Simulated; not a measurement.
## Zr$_{3}$Cu: what symmetry allows forces and stress to be

```
CELL_PARAMETERS angstrom
4.31152 0.00000 0.00000
0.00000 4.31152 0.00000
0.00000 0.00000 4.31152
ATOMIC_POSITIONS crystal
Zr 0.50000 0.50000 0.00000
Zr 0.50000 0.00000 0.53479
Zr 0.00000 0.50000 0.50000
Cu 0.00000 0.00000 0.00000
```

Theory: DFT PBE, scalar-relativistic, plane waves, PAW.

Plane waves to 420 eV, a k mesh through Γ of 8×8×8 on the computed 4-atom cell and Gaussian smearing (0.10 eV); no spin polarisation.

This distorted cell has space group Pmm2, with 4 operations.

Question: Without a calculation: in which directions can each atom feel a force?

Answer: A force must be left unchanged by every operation that keeps its atom in place, so it lies in the space that those operations leave fixed. Atoms that the group maps onto each other feel forces of one size.
```
atom site symmetry operations at the site equivalent to atom allowed force (Cartesian)
 Zr1            mm2                       4                   1   along (0.00, 0.00, 1.00)
 Zr2            mm2                       4                   2   along (0.00, 0.00, 1.00)
 Zr3            mm2                       4                   3   along (0.00, 0.00, 1.00)
 Cu4            mm2                       4                   4   along (0.00, 0.00, 1.00)
```

That leaves 4 independent force components of 12, tied by 1 condition that the forces sum to zero, so 3 remain. A relaxation in this cell that keeps the symmetry moves the atoms in these directions alone.

Question: And the stress tensor?

Answer: It must be invariant under the point group, which leaves 3 independent components: yz, xz, xy vanish.

Question: Do the computed values obey this?

Answer: Yes. Forces (eV/Å):
```
Zr1  0.000  0.000  0.639
Zr2  0.000  0.000 -0.670
Zr3  0.000  0.000 -0.118
Cu4  0.000  0.000  0.149
```

Stress (GPa, compression positive, xx yy zz yz xz xy): 0.26 0.32 0.20 0.00 0.00 0.00. The program imposes the same operations on density, forces and stress, so this confirms the analysis and is no independent test of the calculation.

The PBE single point behind this (4 atoms in its input) took 17 s of wall time on one thread (processor not recorded). Launch command: `dft run input.yaml --threads 1 --pin off --max-ram 1331MiB --backend cpu --events-out ev --progress --plain --runs-dir out`. The program was a development build.
